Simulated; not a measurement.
What does the program print for the nuclei with this input?

The cell is a computed structure from the Materials Project (it need not be an observed phase), atoms as given.

```yaml
crystal:
  lattice:
    - [5.07442, -3.441999, 0.0]
    - [5.07442, 3.441999, 0.0]
    - [-2.769314, 0.0, 13.152588]
  atoms:
    - { symbol: Ba, position: [0.40339, 0.59661, 0.25] }
    - { symbol: Ba, position: [0.59661, 0.40339, 0.75] }
    - { symbol: Ba, position: [0.797441, 0.321339, 0.492652] }
    - { symbol: Ba, position: [0.678661, 0.202559, 0.007348] }
    - { symbol: Ba, position: [0.202559, 0.678661, 0.507348] }
    - { symbol: Ba, position: [0.321339, 0.797441, 0.992652] }
    - { symbol: Ca, position: [0.090274, 0.212592, 0.218527] }
    - { symbol: Ca, position: [0.787408, 0.909726, 0.281473] }
    - { symbol: Ca, position: [0.909726, 0.787408, 0.781473] }
    - { symbol: Ca, position: [0.212592, 0.090274, 0.718527] }
    - { symbol: Si, position: [0.927845, 0.630553, 0.079549] }
    - { symbol: Si, position: [0.369447, 0.072155, 0.420451] }
    - { symbol: Si, position: [0.072155, 0.369447, 0.920451] }
    - { symbol: Si, position: [0.630553, 0.927845, 0.579549] }
    - { symbol: "N", position: [0.983181, 0.890405, 0.13006] }
    - { symbol: "N", position: [0.109595, 0.016819, 0.36994] }
    - { symbol: "N", position: [0.016819, 0.109595, 0.86994] }
    - { symbol: "N", position: [0.890405, 0.983181, 0.63006] }
    - { symbol: "N", position: [0.196629, 0.377872, 0.053954] }
    - { symbol: "N", position: [0.622128, 0.803371, 0.446046] }
    - { symbol: "N", position: [0.803371, 0.622128, 0.946046] }
    - { symbol: "N", position: [0.377872, 0.196629, 0.553954] }
    - { symbol: "N", position: [0.769871, 0.565585, 0.160671] }
    - { symbol: "N", position: [0.434415, 0.230129, 0.339329] }
    - { symbol: "N", position: [0.230129, 0.434415, 0.839329] }
    - { symbol: "N", position: [0.565585, 0.769871, 0.660671] }
kpoints:
  mp_grid: { grid: [5, 5, 2] }
scf:
  occupations: { method: fermi_dirac, width: 0.02 }
hamiltonian:
  xc: pbe
  pseudopotentials: { kind: paw }
output:
  forces: true
  stress: true
  populations: true
  efg:
    quadrupole_moments_barn: { Ba: 0.236, Ca: -0.0408, "N": 0.02044 }
    contact_densities: true
  write_density: true
  write_potential: true
  elf: true
  volumetric_format: npy
```

```sh
dft run input.yaml --threads 1 --pin off --max-ram 2560MiB --backend cpu --events-out ev --progress --plain --runs-dir out
```

Of the output, the block on the nuclei alone is shown; the set-up, the SCF iterations, energies, forces and stress are cut. One atom of each set with nearly equal values is shown.

```
--- PAW observables at the nuclei: V_zz in 10²¹ V/m², potentials from the cell's mean, atoms counted from 1 ---
  atom   1  Ba V_zz =    +6.663538   η = 0.3515   by run symmetry: allowed   C_q = +38.0252 MHz
            electrostatic potential = -9624.267780 V   contact ρ = 2065468.517683 e/Å³
  atom   3  Ba V_zz =   +11.118592   η = 0.9397   by run symmetry: allowed   C_q = +63.4477 MHz
            electrostatic potential = -9623.934202 V   contact ρ = 2065468.660042 e/Å³
  atom   7  Ca V_zz =    +5.210484   η = 0.4239   by run symmetry: allowed   C_q = -5.1403 MHz
            electrostatic potential = -2217.866637 V   contact ρ = 41254.557518 e/Å³
  atom  11  Si V_zz =    +2.871101   η = 0.4045   by run symmetry: allowed
            electrostatic potential = -1362.070618 V   contact ρ = 12804.903238 e/Å³
  atom  15  N  V_zz =    -1.455310   η = 0.0965   by run symmetry: allowed   C_q = -0.7193 MHz
            electrostatic potential = -518.198883 V   contact ρ = 1414.969605 e/Å³
  atom  19  N  V_zz =    +1.545672   η = 0.9515   by run symmetry: allowed   C_q = +0.7639 MHz
            electrostatic potential = -517.648067 V   contact ρ = 1414.875110 e/Å³
  atom  23  N  V_zz =    +1.458491   η = 0.7887   by run symmetry: allowed   C_q = +0.7208 MHz
            electrostatic potential = -518.043862 V   contact ρ = 1415.269593 e/Å³
```

The run took 52 s of wall time (51 s of CPU time) and 1.3 GiB at its peak, on 1 thread of Intel Xeon 6975P-C (Granite Rapids) (x86_64; 16 cores open to the job, memory cap 2.5 GiB, no GPU), a shared host with a load of 0.3 a core.

Without spin–orbit coupling (the program notes it for Ba) the gradients can shift by some per cent, and by up to a factor of two, as the program warns.
